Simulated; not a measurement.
What does the program print for the nuclei with this input?

The cell is a Materials Project structure (computed, not necessarily an observed phase), taken as it stands.

```yaml
crystal:
  lattice:
    - [4.2952443264, 0.0, 0.0]
    - [0.0, 8.429317, 0.0]
    - [-0.0776751482, 0.0, 8.4438699366]
  atoms:
    - { symbol: Zr, position: [0.531633, 0.746656, 0.748207] }
    - { symbol: Zr, position: [0.531633, 0.253344, 0.748207] }
    - { symbol: Zr, position: [0.550253, 0.753297, 0.246059] }
    - { symbol: Zr, position: [0.550253, 0.246703, 0.246059] }
    - { symbol: Pb, position: [0.043949, 0.0, 0.942356] }
    - { symbol: Pb, position: [0.132844, 0.5, 0.486285] }
    - { symbol: Pb, position: [0.106174, 0.0, 0.469348] }
    - { symbol: Pb, position: [0.126438, 0.5, 0.017721] }
    - { symbol: O, position: [0.004167, 0.77276, 0.759909] }
    - { symbol: O, position: [0.004167, 0.22724, 0.759909] }
    - { symbol: O, position: [0.485499, 0.730035, 0.002861] }
    - { symbol: O, position: [0.488544, 0.0, 0.773739] }
    - { symbol: O, position: [0.459785, 0.5, 0.745] }
    - { symbol: O, position: [0.471809, 0.747275, 0.502125] }
    - { symbol: O, position: [0.505521, 0.0, 0.27192] }
    - { symbol: O, position: [0.471809, 0.252725, 0.502125] }
    - { symbol: O, position: [0.476748, 0.5, 0.26183] }
    - { symbol: O, position: [0.485499, 0.269965, 0.002861] }
    - { symbol: O, position: [0.018637, 0.750005, 0.25674] }
    - { symbol: O, position: [0.018637, 0.249995, 0.25674] }
kpoints:
  mp_grid: { grid: [5, 3, 3] }
scf:
  occupations: { method: fermi_dirac, width: 0.02 }
hamiltonian:
  xc: r2scan
  pseudopotentials: { kind: paw, frozen_core: stored }
output:
  forces: true
  stress: true
  populations: true
  efg: { quadrupole_moments_barn: { Zr: -0.176, O: -0.02558 } }
  write_density: true
  write_potential: true
  elf: true
  volumetric_format: npy
```

```sh
dft run input.yaml --threads 1 --pin off --max-ram 3072MiB --backend cpu --events-out ev --progress --plain --runs-dir out
```

Of the output, the block on the nuclei alone is shown; the set-up, the SCF iterations, energies, forces and stress are cut. One atom of each set with nearly equal values is shown.

```
--- PAW observables at the nuclei: V_zz in 10²¹ V/m², potentials from the cell's mean, atoms counted from 1 ---
  atom   1  Zr V_zz =    +4.095023   η = 0.7454   by run symmetry: allowed   C_q = -17.4270 MHz
            electrostatic potential = -5923.982232 V   contact ρ = none
  atom   3  Zr V_zz =    +3.415373   η = 0.5548   by run symmetry: allowed   C_q = -14.5347 MHz
            electrostatic potential = -5924.093743 V   contact ρ = none
  atom   5  Pb V_zz =   -21.097006   η = 0.6490   by run symmetry: allowed
            electrostatic potential = -17479.742842 V   contact ρ = none
  atom   6  Pb V_zz =   -13.597880   η = 0.1031   by run symmetry: allowed
            electrostatic potential = -17479.715158 V   contact ρ = none
  atom   7  Pb V_zz =   -19.709255   η = 0.6132   by run symmetry: allowed
            electrostatic potential = -17479.495873 V   contact ρ = none
  atom   8  Pb V_zz =   +11.989270   η = 0.7375   by run symmetry: allowed
            electrostatic potential = -17479.611022 V   contact ρ = none
  atom   9  O  V_zz =    +2.306332   η = 0.1556   by run symmetry: allowed   C_q = -1.4265 MHz
            electrostatic potential = -627.090477 V   contact ρ = none
  atom  11  O  V_zz =    +2.453142   η = 0.2092   by run symmetry: allowed   C_q = -1.5173 MHz
            electrostatic potential = -627.018980 V   contact ρ = none
  atom  12  O  V_zz =    +1.655664   η = 0.4457   by run symmetry: allowed   C_q = -1.0241 MHz
            electrostatic potential = -626.859066 V   contact ρ = none
  atom  13  O  V_zz =    -1.125533   η = 0.6284   by run symmetry: allowed   C_q = +0.6962 MHz
            electrostatic potential = -626.919829 V   contact ρ = none
  atom  14  O  V_zz =    +1.935982   η = 0.3743   by run symmetry: allowed   C_q = -1.1974 MHz
            electrostatic potential = -626.993493 V   contact ρ = none
  atom  15  O  V_zz =    +2.372102   η = 0.0789   by run symmetry: allowed   C_q = -1.4672 MHz
            electrostatic potential = -626.825188 V   contact ρ = none
  atom  17  O  V_zz =    +1.660237   η = 0.4951   by run symmetry: allowed   C_q = -1.0269 MHz
            electrostatic potential = -626.802414 V   contact ρ = none
  atom  19  O  V_zz =    +1.952503   η = 0.7604   by run symmetry: allowed   C_q = -1.2077 MHz
            electrostatic potential = -627.231601 V   contact ρ = none
```

Hardware: 1 thread of Intel Xeon 6975P-C (Granite Rapids) (x86_64; 8 cores open to the job, memory cap 3.0 GiB, no GPU), a shared host with a load of 0.6 a core. Wall time 77 s, CPU time 77 s, peak memory 1.3 GiB.

At this cell the r2SCAN pressure is -6 GPa, so with r2SCAN the cell would shrink if it were relaxed. The entry's cell may itself be off. The largest force is 0.3 eV/Å, so the atoms aren't at the calculated equilibrium and relaxing them would move these values. Spin–orbit coupling is left out, which by the program's warning shifts gradients at and beside heavy atoms such as Pb by some per cent, and by up to a factor of two.
